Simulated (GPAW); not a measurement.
Runs of GPAW 26.7.0 on LaTe. It takes space group Fm-3m (No. 225, cubic). Conventional cell: a = 6.436 Å, b = 6.436 Å, c = 6.436 Å, α = 90.00°, β = 90.00°, γ = 90.00°. La (site symmetry m-3m) is surrounded by 6 Te at 3.22 Å. Te (site symmetry m-3m) has 6 La at 3.22 Å as nearest neighbours. 

```csv
task,level,cell,smearing,optimizer,fmax,max steps,convergence,gap on the mesh (eV),pressure (GPa),relaxed volume (Å³/atom)
single point,PBE,as given,gaussian 0.029 eV,-,-,-,-,none,1.3,-
single point,PBE,as given,gaussian 0.03 eV,-,-,-,-,none,1.3,-
relaxation of cell and atoms,PBE+D3(BJ),relaxed,fermi-dirac 0.05 eV,BFGS,0.02 eV/Å,40,density=1e-05 forces=0.0001,none,0.0,32.79
single point,PBE,as given,gaussian 0.05 eV,-,-,-,-,none,1.3,-
relaxation of cell and atoms,PBE+D4,relaxed,fermi-dirac 0.05 eV,BFGS,0.01 eV/Å,40,density=1e-05 forces=0.0001,none,0.0,(a)
```

Alike in all rows: potentials or basis GPAW PAW data sets (gpaw-data 1.2.1), pw; no spin polarisation; k mesh 7 × 7 × 7; cutoff (eV) 800.

Problem. Estimate the missing entries.

Solution. (a) 32.88.

Caveats: one-centre terms of the f shell are cut off; the real-space grid changes only in steps as the cell moves (some runs); pairwise dispersion overbinds metals, which lowers pressure and volume (some runs).

A k mesh can miss the band edges, and the runs leave out spin-orbit coupling on La, Te.

A gap of «none» marks a metal or a gap under the smearing width.

Wall-clock times with 2 atoms in the input: PBE single point (3 runs), 30 s each; PBE+D3(BJ) cell relaxation, 87 s; PBE+D4 cell relaxation, 2.5 min. They ran on one thread of Arm Neoverse V1. This isn't a like-for-like benchmark. The hosts were shared, so the times are rough.
